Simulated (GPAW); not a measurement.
# CSO (R3m) in GPAW: notebook

Runs on CSO. Level: PBE. Tasks: single point.

Everything below comes from runs of GPAW 26.7.0. Logs are shortened: lines on timing, memory, paths and dates and some standing lists are left out, and cuts for length are marked. The log counts tension as positive stress, the text compression.

## 1. Starting point

It takes space group R3m (No. 160, trigonal). Conventional cell: a = 6.588 Å, b = 6.588 Å, c = 6.071 Å, α = 90.00°, β = 90.00°, γ = 120.00°. S (site symmetry 3m) has 1 C at 1.56 Å as nearest neighbours. Around O (site symmetry 3m) lie 1 C at 1.18 Å. C (site symmetry 3m) has 1 O at 1.18 Å as nearest neighbours.

The cell comes from a database or a generator and needn't be the stable form of this composition.

## 2. Single point, PBE

Contents of run.py:

```python
from ase.dft.bandgap import bandgap
from ase.io import read, write
from ase.units import GPa
from gpaw import GPAW, PW

atoms = read('POSCAR')

calc = GPAW(mode=PW(800),
            xc='PBE',
            kpts={'size': (7, 7, 7), 'gamma': True},
            occupations={'name': 'methfessel-paxton', 'order': 0, 'width': 0.05},
            nbands=17,
            convergence={'density': 1e-05, 'energy': 1e-05},
            maxiter=150,
            txt='gpaw.txt')
atoms.calc = calc
energy = atoms.get_potential_energy()
forces = atoms.get_forces()
stress = atoms.get_stress()
calc.write('gs.gpw')
write('result.traj', atoms)
print(f'Energy: {energy:.6f} eV')
print('Forces (eV/A):')
print(forces.round(4))
print('Stress (GPa):', (stress / GPa).round(3))
print('Fermi level:', round(calc.get_fermi_level(), 4), 'eV')
print(f'Gap: {bandgap(calc)[0]:.4f} eV, direct: {bandgap(calc, direct=True)[0]:.4f} eV')
```

Contents of POSCAR:

```
CSO
1.0
    3.2939890256      1.9017854506      2.0235195782
   -3.2939890256      1.9017854506      2.0235195782
    0.0000000000     -3.8035709013      2.0235195782
S O C
1 1 1
Direct
    0.5410040000      0.5410040000      0.5410040000
    0.9914930000      0.9914930000      0.9914930000
    0.7977030000      0.7977030000      0.7977030000
```

Potentials or basis: GPAW PAW data sets (gpaw-data 1.2.1), pw.

Command:

```sh
OMP_NUM_THREADS=1 python run.py
```

gpaw.txt:

```text
__  _  _
 | _ |_)|_||  |
 |__||  | ||/\| - 26.7.0

Input parameters:
  mode=PW(ecut=800.0),
  convergence={'density': 1e-05, 'energy': 1e-05},
  kpts=MonkhorstPack(size=(7, 7, 7), gamma=True),
  maxiter=150,
  nbands=17,
  occupations=Occupations(name='methfessel-paxton', order=0, width=0.05),
  xc=XC(name='PBE')

Diagonalizing LCAO Hamiltonian
Converting LCAO to pw mode

       O

       C

       S

Atoms  # Å, Bohr magnetons
|   | symbol |         x |         y |        z |    initial magnetic moments |
|---|--------|-----------|-----------|----------|-----------------------------|
| 0 |      S |  0.000000 | -0.000000 | 3.284197 | ( 0.0000,  0.0000,  0.0000) |
| 1 |      O | -0.000000 | -0.000000 | 6.018916 | ( 0.0000,  0.0000,  0.0000) |
| 2 |      C | -0.000000 | -0.000000 | 4.842503 | ( 0.0000,  0.0000,  0.0000) |

Unit cell  # Å
| periodic |         x |         y |        z |  lengths |    angles |
|----------|-----------|-----------|----------|----------|-----------|
|      yes |  3.293989 |  1.901785 | 2.023520 | 4.308339 | 99.735955 |
|      yes | -3.293989 |  1.901785 | 2.023520 | 4.308339 | 99.735955 |
|      yes |  0.000000 | -3.803571 | 2.023520 | 4.308339 | 99.735955 |

Number of symmetries: 6
Symmetry operations  # r_c * U_cc + t_c -> r_c
|   | kind |            matrix            |
|---|------|------------------------------|
| 0 |  E   |  1, 0, 0,  0, 1, 0,  0, 0, 1 |
| 1 |  σ   |  1, 0, 0,  0, 0, 1,  0, 1, 0 |
| 2 |  σ   |  0, 1, 0,  1, 0, 0,  0, 0, 1 |
| 3 |  C3  |  0, 1, 0,  0, 0, 1,  1, 0, 0 |
| 4 |  C3  |  0, 0, 1,  1, 0, 0,  0, 1, 0 |
| 5 |  σ   |  0, 0, 1,  0, 1, 0,  1, 0, 0 |

BZ-sampling:
  Number of BZ points: 343
  Number of IBZ points: 44

  Monkhorst-Pack size: [7, 7, 7]
  Monkhorst-Pack shift: [0, 0, 0]

K-points  # in reciprocal-cell coordinates
|     |                                coordinates |     weight |
|-----|--------------------------------------------|------------|
|   0 | (  0.00000000,   0.00000000,   0.00000000) | 0.00291545 |
|   1 | (  0.14285714,   0.00000000,  -0.14285714) | 0.01749271 |
|   2 | (  0.14285714,   0.00000000,   0.00000000) | 0.01749271 |
|   3 | (  0.14285714,   0.14285714,  -0.14285714) | 0.01749271 |
|   4 | (  0.14285714,   0.14285714,   0.00000000) | 0.01749271 |
|   5 | (  0.14285714,   0.14285714,   0.14285714) | 0.00583090 |
|   6 | (  0.28571429,  -0.14285714,  -0.14285714) | 0.01749271 |
|   7 | (  0.28571429,   0.00000000,  -0.28571429) | 0.01749271 |
|   8 | (  0.28571429,   0.00000000,  -0.14285714) | 0.03498542 |
|   9 | (  0.28571429,   0.00000000,   0.00000000) | 0.01749271 |
| ... |                                            |            |
|  43 | (  0.42857143,   0.42857143,   0.42857143) | 0.00583090 |

Plane wave coefficients: 3942
Cutoff: 800.0 eV

Spin-components: 1 (collinear spins)
Bands:           17
Projectors:      15
Spin-degeneracy: 2
Datatype:        complex128

Parallelization:
  kpt:    1
  domain: 1
  band:   1

Density:
  Valence electrons: 16.0
  Components: 1
  Grid points: [30 30 30]
  Charge: 0.0  # |e|

Potential:
  Grid points: [30 30 30]

species:
  S:
    name:    Sulfur
    Z:       16.0
    valence: 6
    core:    10
    charge:  0.0  # [|e|]
    compensation charges:
      type: gauss
      rc: 0.24  # [Å]
      lmax: 2
    cutoffs:
      filter: 1.77  # [Å]
      core: 1.66  # [Å]
    projectors
    | kind |    occ | energy [eV] | rcut [Å] |
    |------|--------|-------------|----------|
    |   3s |  2.000 |     -17.254 |    0.974 |
    |   3p |  4.000 |      -7.008 |    0.979 |
    |    s |        |       9.957 |    0.974 |
    |    p |        |      20.203 |    0.979 |
    |    d |        |       0.000 |    0.900 |

    Using partial waves for S as LCAO basis

  O:
    name:    Oxygen
    Z:       8.0
    valence: 6
    core:    2
    charge:  0.0  # [|e|]
    compensation charges:
      type: gauss
      rc: 0.21  # [Å]
      lmax: 2
    cutoffs:
      filter: 1.17  # [Å]
      core: 0.83  # [Å]
    projectors
    | kind |    occ | energy [eV] | rcut [Å] |
    |------|--------|-------------|----------|
    |   2s |  2.000 |     -23.961 |    0.688 |
    |   2p |  4.000 |      -9.029 |    0.598 |
    |    s |        |       3.251 |    0.688 |
    |    p |        |      18.182 |    0.598 |
    |    d |        |       0.000 |    0.619 |

    Using partial waves for O as LCAO basis

  C:
    name:    Carbon
    Z:       6.0
    valence: 4
    core:    2
    charge:  0.0  # [|e|]
    compensation charges:
      type: gauss
      rc: 0.20  # [Å]
      lmax: 2
    cutoffs:
      filter: 1.14  # [Å]
      core: 1.14  # [Å]
    projectors
    | kind |    occ | energy [eV] | rcut [Å] |
    |------|--------|-------------|----------|
    |   2s |  2.000 |     -13.751 |    0.635 |
    |   2p |  2.000 |      -5.284 |    0.635 |
    |    s |        |      13.461 |    0.635 |
    |    p |        |      21.927 |    0.635 |
    |    d |        |       0.000 |    0.635 |

    Using partial waves for C as LCAO basis

Reference energy: -13926.100314  # eV

eigensolver:
  PPCG
  Converge bands: occupied
  niter=2

density mixing:
  MSR1-Mixer
  Pratt-step length: 0.05
  Maximum mixing coefficient: 0.75
  Old densities: 10
  SVD Regularization: 0.005
  Good broyden scale: 1.0
  Trust region scale: 1.0
  Backstep threshold: 4.0
  History deletion threshold: 6.0
  Fourier metric: weight=20.0, sigma=0.015

occupation numbers:
  Methfessel-Paxton:
    width: 0.0500  # eV
    order: 0

poisson solver:
  ecut: 6400.0  # eV

xc functional:
  name: PBE with 2 nearest neighbor stencil

convergence criteria:
- Maximum integral of absolute [dens]ity change: 1e-05 electrons / valence electron
- Maximum [total energy] change in last 3 cyles: 1e-05 eV / valence electron
- Maximum integral of absolute [eigenst]ate change: 4e-08 eV^2 / valence electron
maximum number of iterations: 150

SCF iterations
|iter     | |      energy | eigst |  dens |
|---------|-|-------------|-------|-------|
|iter:   1| |  -21.175380 | +0.59 |       |
|iter:   2| |  -20.898765 | -1.56 | -0.92 |
|iter:   3| |  -20.134302 | -1.42 | -0.97 |
|iter:   4| |  -20.122944 | -2.50 | -1.45 |
|iter:   5| |  -20.117868 | -3.01 | -1.77 |
|iter:   6| |  -20.117430 | -3.66 | -2.26 |
|iter:   7| |  -20.117326 | -4.90 | -2.78 |
|iter:   8| |  -20.117335c| -5.71 | -3.20 |
|iter:   9| |  -20.117335c| -7.10 | -3.90 |
|iter:  10| |  -20.117335c| -8.11c| -4.48 |
|iter:  11| |  -20.117335c| -8.59c| -5.20c|

Converged in 11 steps
Energy contributions relative to reference atoms: (reference = -13926.100314)

Energy contributions:
  Kinetic:          22.883485
  Coulomb:         -26.036059
  Zero:              0.345141
  External:          0.000000
  Xc:              -17.309903
  Entropy:           0.000000
  Spinorbit:         0.000000
  ----------------------------
  Free energy:     -20.117335
  Extrapolated:    -20.117335

dipole moment: (0.000000, -0.000000, 17.538667)  # |e|*Ang

Fermi level: -0.201
Eigenvalues  # (at kpt = [0.000, 0.000, 0.000])
| band index |      eig [eV] | occ [0-2] |
|------------|---------------|-----------|
|          0 |       -23.260 |     2.000 |
|          1 |       -15.561 |     2.000 |
|          2 |        -8.628 |     2.000 |
|          3 |        -6.292 |     2.000 |
|          4 |        -6.292 |     2.000 |
|          5 |        -6.241 |     2.000 |
[... 9 lines left out ...]
|         15 |        11.032 |     0.000 |
|         16 |        12.934 |     0.000 |

Gap: 4.926 eV
Transition (v -> c):
  (s=0, k=25, n=7, [0.43, 0.00, 0.00]) -> (s=0, k=1, n=8, [0.14, 0.00, -0.14])
Direct/indirect transitions are different
Direct gap: 5.056 eV
Transition at: (s=0, k=1, n=7, [0.14, 0.00, -0.14])

Forces  # eV/Ang
|        x |        y |        z |
|----------|----------|----------|
|  0.00000 |  0.00000 | -0.35675 |  # S    0
| -0.00000 |  0.00000 | -0.45335 |  # O    1
|  0.00000 | -0.00000 |  0.81019 |  # C    2

Stress tensor  # eV/Ang^3
|         x |         y |         z |
|-----------|-----------|-----------|
| -0.001200 | -0.000000 |  0.000000 |
| -0.000000 | -0.001200 | -0.000000 |
|  0.000000 | -0.000000 | -0.000949 |

# Writing to gs.gpw (mode='')
```

Wall time 92 s (1 thread of Arm Neoverse N1, shared host); peak memory 0.25 GiB.

What came out:

- Free energy: -20.1173 eV
- Pressure: 0.2 GPa
- Largest force: 0.810 eV/Å
- Band gap on the k mesh: 4.93 eV, indirect (least direct gap 5.06 eV)

Forces on the atoms (eV/Å):
```
S    0.000  0.000 -0.357
O    0.000  0.000 -0.453
C    0.000  0.000  0.810
```

Caveat: an odd mesh through Γ misses points on the zone boundary, where band edges often lie.

## 3. Single point, PBE

run.py: that of step 2 with these lines changed.

```diff
@@ -2,6 +2,7 @@
 from ase.io import read, write
-from ase.units import GPa
+from ase.units import Bohr, GPa
 from gpaw import GPAW, PW
+from gpaw.elf import elf_from_dft_calculation
 
-atoms = read('POSCAR')
+atoms = read('CSO.xyz')
 
@@ -10,3 +11,3 @@
             kpts={'size': (7, 7, 7), 'gamma': True},
-            occupations={'name': 'methfessel-paxton', 'order': 0, 'width': 0.05},
+            occupations={'name': 'methfessel-paxton', 'order': 0, 'width': 0.02},
             nbands=17,
@@ -27 +28,6 @@
 print(f'Gap: {bandgap(calc)[0]:.4f} eV, direct: {bandgap(calc, direct=True)[0]:.4f} eV')
+
+# fields on the real-space grid
+write('density.cube', atoms, data=calc.get_pseudo_density() * Bohr**3)
+write('potential.cube', atoms, data=calc.get_electrostatic_potential())
+write('elf.cube', atoms, data=elf_from_dft_calculation(calc).data)
```

Contents of CSO.xyz:

```xyz
3
Lattice="3.2939890256 1.9017854506 2.0235195782 -3.2939890256 1.9017854506 2.0235195782 0.0000000000 -3.8035709013 2.0235195782" Properties=species:S:1:pos:R:3 pbc="T T T"
S      0.0000000000     -0.0000000001      3.2841965577
O      0.0000000000     -0.0000000001      6.0189164914
C      0.0000000000     -0.0000000001      4.8425029143
```

Potentials or basis: GPAW PAW data sets (gpaw-data 1.2.1), pw.

Command:

```sh
OMP_NUM_THREADS=1 python run.py
```

It took 97 s on 1 thread of Arm Neoverse N1, shared host; peak memory 0.25 GiB.

Results (log left out):

* Free energy: -20.1173 eV
* Pressure: 0.2 GPa
* Largest force: 0.810 eV/Å
* Band gap on the k mesh: 4.93 eV, indirect (least direct gap 5.06 eV)

Forces in eV/Å, atoms in the order of the input:
```
S    0.000  0.000 -0.357
O    0.000  0.000 -0.453
C    0.000  0.000  0.810
```

Levels at points of the mesh, in eV from the valence-band top:
```tsv
k point	band 5	band 6	band 7	band 8	band 9	band 10	band 11	band 12
(0.00, 0.00, 0.00)	-4.09	-4.04	-0.13	-0.13	4.97	4.97	5.66	8.58
```

Caveat: an odd mesh through Γ misses points on the zone boundary, where band edges often lie. Expect the measured gap to be larger: semilocal functionals such as PBE lack the derivative discontinuity.
